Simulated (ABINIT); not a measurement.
# AlPt3 (Pm-3m) in ABINIT: a series of runs, part 2 of 2

ABINIT 10.8.3 (patched build).

## (3) Equation of state, PBEsol

run.abi reads:

```
# Datasets: one volume each
ndtset 7
getwfk -1
scalecart1 3*0.9795861087
scalecart2 3*0.9864848297
scalecart3 3*0.9932883884
scalecart4 3*1.0000000000
scalecart5 3*1.0066227096
scalecart6 3*1.0131594038
scalecart7 3*1.0196128224

# Pseudopotentials
pp_dirpath "./"
pseudos "Pt.GGA_PBE-JTH.xml, Al.GGA_PBE-JTH.xml"

# Structure
acell 3*1.0 Angstrom
rprim
     3.8899317400     0.0000000000     0.0000000000
     0.0000000000     3.8899317400     0.0000000000
     0.0000000000     0.0000000000     3.8899317400
ntypat 2
znucl 78 13
natom 4
typat 1 1 1 2
xred
     0.5000000000     0.0000000000     0.5000000000
     0.5000000000     0.5000000000     0.0000000000
     0.0000000000     0.5000000000     0.5000000000
     0.0000000000     0.0000000000     0.0000000000

# Plane-wave basis
ecut 16.0
pawecutdg 32.0
pawxcdev 0

# k points
kptopt 1
ngkpt 7 7 7
nshiftk 1
shiftk 0.0 0.0 0.0

# Exchange and correlation
ixc -116133

# Bands and occupations
nband 21
occopt 3
tsmear 0.05 eV

# SCF cycle
nstep 100
tolvrs 1.0e-9

# Output
iomode 3
prtwf 1
prtden 0
prteig 0
prtebands 0
enunit 2
```

Potentials or basis: JTH PAW PBE v2.0.

Command:

```sh
$ abinit run.abi > log 2>&1
```

run.abo:

```text
.Version 10.8.3 of ABINIT
 DATASET    1 : space group Pm -3 m (#221); Bravais cP (primitive cubic)
================================================================================
 Values of the parameters that define the memory need for DATASET  1.
     intxc =       0    ionmov =       0      iscf =      17    lmnmax =      18
     lnmax =       6     mgfft =      27  mpssoang =       3    mqgrid =    3001
     natom =       4  nloc_mem =       2    nspden =       1   nspinor =       1
    nsppol =       1      nsym =      48    n1xccc =       1    ntypat =       2
    occopt =       3   xclevel =       2
       mpw =        1153          nfft =       19683          nkpt =          20
 PAW method is used; the additional fine FFT grid is defined by:
   mgfftf=        40    nfftf =     64000
================================================================================
================================================================================
[... 71 lines left out ...]
 DATASET    7 : space group Pm -3 m (#221); Bravais cP (primitive cubic)
================================================================================
 Values of the parameters that define the memory need for DATASET  7.
     intxc =       0    ionmov =       0      iscf =      17    lmnmax =      18
     lnmax =       6     mgfft =      30  mpssoang =       3    mqgrid =    3001
     natom =       4  nloc_mem =       2    nspden =       1   nspinor =       1
    nsppol =       1      nsym =      48    n1xccc =       1    ntypat =       2
    occopt =       3   xclevel =       2
       mpw =        1301          nfft =       27000          nkpt =          20
 PAW method is used; the additional fine FFT grid is defined by:
   mgfftf=        40    nfftf =     64000
================================================================================
================================================================================

--------------------------------------------------------------------------------
------------- Echo of variables that govern the present computation ------------
--------------------------------------------------------------------------------
 -outvars: echo values of preprocessed input variables --------
            acell      1.8897261259E+00  1.8897261259E+00  1.8897261259E+00 Bohr
              amu      1.95080000E+02  2.69815390E+01
             ecut      1.60000000E+01 Hartree
           enunit           2
           getwfk          -1
              ixc     -116133
           jdtset        1    2    3    4    5    6    7
         kptrlatt        7    0    0      0    7    0      0    0    7
          kptrlen1     5.04059153E+01
          kptrlen2     5.07608983E+01
          kptrlen3     5.11109845E+01
          kptrlen4     5.14563395E+01
          kptrlen5     5.17971199E+01
          kptrlen6     5.21334742E+01
          kptrlen7     5.24655435E+01
            natom           4
            nband          21
           ndtset           7
            ngfft1         27      27      27
            ngfft2         30      30      30
            ngfft3         30      30      30
            ngfft4         30      30      30
            ngfft5         30      30      30
            ngfft6         30      30      30
            ngfft7         30      30      30
          ngfftdg          40      40      40
             nkpt          20
            nstep         100
             nsym          48
           ntypat           2
           occopt           3
        pawecutdg      3.20000000E+01 Hartree
         pawxcdev           0
           prtden           0
[... 43 lines left out ...]
                       0.0000000000E+00  0.0000000000E+00  0.0000000000E+00
           xangst5     1.9578468141E+00  0.0000000000E+00  1.9578468141E+00
[... 24 lines left out ...]
                       3.6754528185E+00  3.6754528185E+00  0.0000000000E+00
                       0.0000000000E+00  3.6754528185E+00  3.6754528185E+00
                       0.0000000000E+00  0.0000000000E+00  0.0000000000E+00
            xcart5     3.6997942752E+00  0.0000000000E+00  3.6997942752E+00
                       3.6997942752E+00  3.6997942752E+00  0.0000000000E+00
                       0.0000000000E+00  3.6997942752E+00  3.6997942752E+00
                       0.0000000000E+00  0.0000000000E+00  0.0000000000E+00
            xcart6     3.7238195863E+00  0.0000000000E+00  3.7238195863E+00
                       3.7238195863E+00  3.7238195863E+00  0.0000000000E+00
                       0.0000000000E+00  3.7238195863E+00  3.7238195863E+00
                       0.0000000000E+00  0.0000000000E+00  0.0000000000E+00
            xcart7     3.7475388219E+00  0.0000000000E+00  3.7475388219E+00
                       3.7475388219E+00  3.7475388219E+00  0.0000000000E+00
                       0.0000000000E+00  3.7475388219E+00  3.7475388219E+00
                       0.0000000000E+00  0.0000000000E+00  0.0000000000E+00
             xred      5.0000000000E-01  0.0000000000E+00  5.0000000000E-01
                       5.0000000000E-01  5.0000000000E-01  0.0000000000E+00
                       0.0000000000E+00  5.0000000000E-01  5.0000000000E-01
                       0.0000000000E+00  0.0000000000E+00  0.0000000000E+00
            znucl       78.00000   13.00000

================================================================================

 chkinp: Checking input parameters for consistency, jdtset=   1.

 chkinp: Checking input parameters for consistency, jdtset=   2.
[... 36 lines left out ...]
 getcut: wavevector=  0.0000  0.0000  0.0000  ngfft=  40  40  40
         ecut(hartree)=     32.000   => boxcut(ratio)=   2.18141

--- Pseudopotential description ------------------------------------------------
- pspini: atom type   1  psp file is ./Pt.GGA_PBE-JTH.xml
 Pseudopotential format is: paw10
 basis_size (lnmax)=  6 (lmn_size= 18), orbitals=   0   0   1   1   2   2
 Spheres core radius: rc_sph= 2.51621648
 Shapefunction is SIN type: shapef(r)=[sin(pi*r/rshp)/(pi*r/rshp)]**2
 Radius for shape functions =  2.25451594
 Compensation charge density is not taken into account in XC energy/potential

- pspini: atom type   2  psp file is ./Al.GGA_PBE-JTH.xml
 Pseudopotential format is: paw10
 basis_size (lnmax)=  4 (lmn_size=  8), orbitals=   0   0   1   1
 Spheres core radius: rc_sph= 1.90363307
 Shapefunction is SIN type: shapef(r)=[sin(pi*r/rshp)/(pi*r/rshp)]**2
 Radius for shape functions =  1.60786206
 Compensation charge density is not taken into account in XC energy/potential

   3.03685583E+03                                ecore*ucvol(ha*bohr**3)
--------------------------------------------------------------------------------

[... 1488 lines left out ...]
-Cartesian components of stress tensor (GPa)         [Pressure= -1.4179E+01 GPa]
- sigma(1 1)=  1.41787488E+01  sigma(3 2)=  0.00000000E+00
- sigma(2 2)=  1.41787488E+01  sigma(3 1)=  0.00000000E+00
- sigma(3 3)=  1.41787488E+01  sigma(2 1)=  0.00000000E+00

== END DATASET(S) ==============================================================
================================================================================

 -outvars: echo values of variables after computation  --------
            acell      1.8897261259E+00  1.8897261259E+00  1.8897261259E+00 Bohr
           etotal1    -8.3409203589E+01
           etotal2    -8.3412585821E+01
           etotal3    -8.3414265503E+01
           etotal4    -8.3414444761E+01
           etotal5    -8.3413293805E+01
           etotal6    -8.3410980365E+01
           etotal7    -8.3407643270E+01
            fcart1    -0.0000000000E+00 -0.0000000000E+00 -0.0000000000E+00
                      -0.0000000000E+00 -0.0000000000E+00 -0.0000000000E+00
                      -0.0000000000E+00 -0.0000000000E+00 -0.0000000000E+00
                      -0.0000000000E+00 -0.0000000000E+00 -0.0000000000E+00
            fcart2    -0.0000000000E+00 -0.0000000000E+00 -0.0000000000E+00
                      -0.0000000000E+00 -0.0000000000E+00 -0.0000000000E+00
                      -0.0000000000E+00 -0.0000000000E+00 -0.0000000000E+00
                      -0.0000000000E+00 -0.0000000000E+00 -0.0000000000E+00
            fcart3    -0.0000000000E+00 -0.0000000000E+00 -0.0000000000E+00
                      -0.0000000000E+00 -0.0000000000E+00 -0.0000000000E+00
[... 66 lines left out ...]
                       1.9449658700E+00  1.9449658700E+00  0.0000000000E+00
                       0.0000000000E+00  1.9449658700E+00  1.9449658700E+00
                       0.0000000000E+00  0.0000000000E+00  0.0000000000E+00
           xangst5     1.9578468141E+00  0.0000000000E+00  1.9578468141E+00
                       1.9578468141E+00  1.9578468141E+00  0.0000000000E+00
                       0.0000000000E+00  1.9578468141E+00  1.9578468141E+00
                       0.0000000000E+00  0.0000000000E+00  0.0000000000E+00
           xangst6     1.9705604613E+00  0.0000000000E+00  1.9705604613E+00
                       1.9705604613E+00  1.9705604613E+00  0.0000000000E+00
                       0.0000000000E+00  1.9705604613E+00  1.9705604613E+00
                       0.0000000000E+00  0.0000000000E+00  0.0000000000E+00
           xangst7     1.9831121402E+00  0.0000000000E+00  1.9831121402E+00
                       1.9831121402E+00  1.9831121402E+00  0.0000000000E+00
                       0.0000000000E+00  1.9831121402E+00  1.9831121402E+00
                       0.0000000000E+00  0.0000000000E+00  0.0000000000E+00
             xred      5.0000000000E-01  0.0000000000E+00  5.0000000000E-01
                       5.0000000000E-01  5.0000000000E-01  0.0000000000E+00
                       0.0000000000E+00  5.0000000000E-01  5.0000000000E-01
                       0.0000000000E+00  0.0000000000E+00  0.0000000000E+00
 Calculation completed.
```

Hardware: 1 thread of Intel Xeon 6975P-C (Granite Rapids), shared host.

What came out:

- Equilibrium volume: 14.60 Å³/atom
- Bulk modulus: 255 GPa
- Pressure derivative of the bulk modulus: 5.3

Energy against volume, from the lowest point:
| volume (Å³/atom) | energy (meV/atom) |
| --- | --- |
| 13.832 | 35.65 |
| 14.127 | 12.65 |
| 14.421 | 1.22 |
| 14.715 | 0.00 |
| 15.009 | 7.83 |
| 15.304 | 23.57 |
| 15.598 | 46.27 |

Caveat: pressures at fixed basis lie under the slope of the energies; the PAW data sets were made with another functional, which shifts forces and pressure a little. Spin-orbit coupling is left out, which matters for the levels of Pt.

## (4) For comparison

An earlier run on the cell as given: functional PBE; potentials or basis JTH PAW PBE v2.0; cutoff 435 eV; k mesh 7 × 7 × 7; occupations fermi-dirac, width 0.05 eV; no spin polarisation.

* Pressure: 5.7 GPa
* Band gap on the k mesh: none (metal or under the smearing width)
* Valence electrons inside the program's atomic spheres: Pt 8.72; Al 0.71

## (5) Summary

```csv
task,level,potentials or basis,V0 of scaled cells (Å³/atom),B0 (GPa)
equation of state,LDA,JTH PAW LDA v2.0,14.28,271
equation of state,PBEsol,JTH PAW PBE v2.0,14.60,255
single point,PBE,JTH PAW PBE v2.0,-,-
```

Alike in all rows: no spin polarisation; cell as given; k mesh 7 × 7 × 7; cutoff (eV) 435; smearing fermi-dirac 0.05 eV.

Caveats: pressures at fixed basis lie under the slope of the energies (some runs); the PAW data sets were made with another functional, which shifts forces and pressure a little (some runs).

Absolute energies hang on the potentials; compare differences alone.
